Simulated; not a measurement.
## CsH (Pm-3m) under strain

CsH (Pm-3m) from a database structure, relaxed with r2SCAN in a plane-wave code. Space group Pm-3m (No. 221), cubic; conventional cell a = 3.813 Å, 27.72 Å³ an atom. Around Cs lie 8 H at 3.30 Å; around H lie 8 Cs at 3.30 Å.

The axes x, y and z are those of this cell:
```xyz
2
Lattice="3.8131 0.0000 0.0000 0.0000 3.8131 0.0000 0.0000 0.0000 3.8131" Properties=species:S:1:pos:R:3 pbc="T T T"
Cs    0.0000    0.0000    0.0000
H     1.9065    1.9065    1.9065
```

Unstrained: PBE gives an indirect gap of 2.682 eV, from R to X; the least direct gap is 2.756 eV at R. With r2SCAN the gap is 3.182 eV and direct, at R. The HSE06 gap is indirect, 3.621 eV (R to X), below the direct gap of 3.662 eV at R. Meshes: PBE 6×6×6, r2SCAN 6×6×6, HSE06 4×4×4. Strains are changes of length per length. After each strain the atoms were relaxed again with r2SCAN within the symmetry that the strain leaves, so tilts or polar shifts that break it weren't tested; points keep the names that they have in the unstrained zone. Spin-unpolarised throughout; all numbers are computed.

Changes of the least gap in eV (an overlap counts as a negative gap):
```
                           strain  volume change (%)  space group     PBE  r2SCAN   HSE06  energy rise, r2SCAN (meV/atom)
         uniaxial +2.06 % along x               +2.1       P4/mmm  -0.094  -0.093  -0.100                             1.5
isotropic -3.97 % on every length              -11.4        Pm-3m  +0.021  -0.041  +0.007                            20.1
```

Uniaxial +2.06 % along x, other directions held. HSE06: the gap goes from 3.621 to 3.521 eV (-0.100 eV). Stress change with r2SCAN, compression positive: xx -0.84, yy +0.02, zz +0.02 GPa.

Isotropic -3.97 % on every length. HSE06: the gap goes from 3.621 to 3.628 eV (+0.007 eV); it turns from indirect (R → X) to direct (R). Stress change with r2SCAN, compression positive: xx +2.25, yy +2.25, zz +2.25 GPa.

Spin-orbit coupling is left out.

The meshes of the hybrids are coarse, so their gaps aren't converged to the digits shown.

Time and hardware: 12 timed runs behind this (inputs of 2 atoms) needed 0.69 to 19 s of wall time each (median 2.3 s), on 2 to 4 threads of Arm Neoverse N1 or Arm Neoverse V1. Of these: PBE single point (2 runs), 0.69 to 1.1 s each on 4 threads; PBE band structure, 1 s on 2 threads; r2SCAN single point (3 runs), 1.6 to 2.5 s each on 2 to 4 threads; PBE relaxation, 2.1 s on 2 threads; r2SCAN relaxation, 5.7 s on 2 threads; HSE06 single point (3 runs), 13 to 19 s each on 2 to 4 threads. The times give a sense of scale, and aren't a controlled comparison. The hosts were shared, and the program was a development build.
